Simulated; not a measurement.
Li interstitial in ZnO

Level of theory: DFT PBE, scalar-relativistic, plane waves, PAW. (420 eV cutoff, 3×3×3 k-mesh, Gaussian smearing of 0.01 eV, collinear spin in charge 0 alone)

Host crystal, relaxed:

```yaml
crystal:
  lattice:
    - [3.27939, 0.00000, 0.00000]
    - [-1.63970, 2.84004, 0.00000]
    - [0.00000, 0.00000, 5.29323]
  atoms:
    - { symbol: Zn, position: [0.66667, 0.33333, 0.50060] }
    - { symbol: Zn, position: [0.33333, 0.66667, 0.00060] }
    - { symbol: O, position: [0.66667, 0.33333, 0.87971] }
    - { symbol: O, position: [0.33333, 0.66667, 0.37971] }
```

Supercell of 48 atoms, rows in host cell vectors: -2 -2 1; 2 0 1; 0 2 1. Atoms relax at the host's cell, keeping the symmetry that the supercell leaves at the site. The cell is small, so energies carry finite-size errors of tenths of an eV. The host's Kohn–Sham gap is 0.74 eV. Atoms are taken from and returned to the elements' standard states. Charged cells are corrected for image charges with the computed static dielectric tensor (mean 10.9) and aligned with the host's potential at far atoms (alignment terms reach 0.07 eV). No band-filling term is added, and the Fermi level counts from the host's valence band top.

Starting moments were lost in some runs.

Defect: Li interstitial set at (0.000, 0.000, 0.208) of the host cell. Before relaxation its nearest neighbours are 3 O at 2.10 Å, 3 Zn at 2.19 Å, 3 Zn at 2.44 Å.

| charge | E_f at the valence band top (eV) | over the neutral state (eV) | moment (μB) | largest move (Å) | atoms near the site |
| --- | --- | --- | --- | --- | --- |
| +1 | -1.92 | -1.58 | 0.00 | 0.20 | 3 O at 1.93 Å, 3 Zn at 2.45 Å, 3 Zn at 2.50 Å |
| 0 | -0.34 | 0.00 | 0.00 | 0.20 | 3 O at 1.93 Å, 3 Zn at 2.45 Å, 3 Zn at 2.50 Å |

Among the charges computed the stable one is +1 at the valence band top and stays so across the gap. In charge 0 the extra carrier would gain by moving to a band edge of the host, so it isn't bound in the gap. In charge 0 the cell has partly filled bands: a level of the defect may be part filled, the carrier may sit in the host's bands, or levels may cross between the k points, so transitions that involve it are doubtful. Other sites of the defect weren't tried.

Timing: 6 of the runs behind this took 3.3 s to 5.4 min of wall time each (median 32 s), on 1 to 4 threads of Intel Xeon 6975P-C (Granite Rapids), where recorded. For example: PBE single point (48 atoms), 24 s on 4 threads; PBE relaxation (2 runs, 49 atoms), 56 s to 5.4 min each on 4 threads. Launch command of the longest: `dft run input.yaml --threads 4 --pin off --max-ram 10240MiB --backend cpu --events-out ev --progress --plain --runs-dir out`. Each time covers all that its run computed. Some machines were shared with other jobs. The program was a development build.
